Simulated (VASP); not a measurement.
# MnAu under changes of volume

One of the cells (16.834 Å³/atom); the others are scaled copies at fixed shape and fractional positions:

```
Au Mn
1.0
     3.22900    0.00000    0.00000
     0.00000    3.22900    0.00000
     0.00000    0.00000    3.22900
Au Mn
1 1
Cartesian
  0.0000 0.0000 0.0000
  1.6145 1.6145 1.6145
```

The cell comes from a database or a generator and needn't be the stable form of this composition.

```yaml
Program: VASP 6.6.1
Functional: PBEsol
Potentials_or_basis: VASP PAW PBE potentials, release 64 (Au, Mn_pv)
Cutoff: 520 eV
k_mesh: 8 × 8 × 8
Occupations: fermi-dirac, width 0.05 eV
Spin: collinear spin, ferromagnetic start
Starting_moments: "[0.0, 4.0] μB"
```

```csv
volume (Å³/atom),energy over the lowest point (meV/atom),pressure (GPa),moment (μB per cell)
15.513,0.00,1.0,3.90
15.843,0.86,-1.7,3.95
16.173,?,?,?
16.834,31.35,-7.8,4.12
17.164,48.94,-9.4,4.17
17.494,69.69,-10.9,4.21
```

**Question.** What does the run at 16.173 Å³/atom give?

**Answer.** Energy over the lowest point 6.91 meV/atom; pressure -4.1 GPa; moment 4.01 μB per cell.

Worked out: A Birch-Murnaghan fit of order 3 (a polynomial in V^(-2/3)) to the other rows has its minimum at 15.62 Å³/atom with B0 = V·E''(V) = 125 GPa and B' = 4.9. It gives 6.76 meV/atom at 16.173 Å³/atom, against the run's 6.91, and -dE/dV = -4.0 GPa, against -4.1. A straight line through the other rows of the moment, of slope 0.16 μB per Å³/atom, gives 4.01 μB, against the run's 4.01.

Energies are extrapolated to zero smearing.

Caveats: the PAW data sets were made with another functional, which shifts forces and pressure a little.

Time and hardware: 6 timed runs behind this (PBEsol equation of state; inputs of 2 atoms) needed 15 to 18 s of wall time each (median 16 s), on one MPI rank of Intel Xeon 6975P-C (Granite Rapids). Launch command: `mpirun -np 1 vasp_std > vasp.out`. The hosts were shared, so the times are rough.
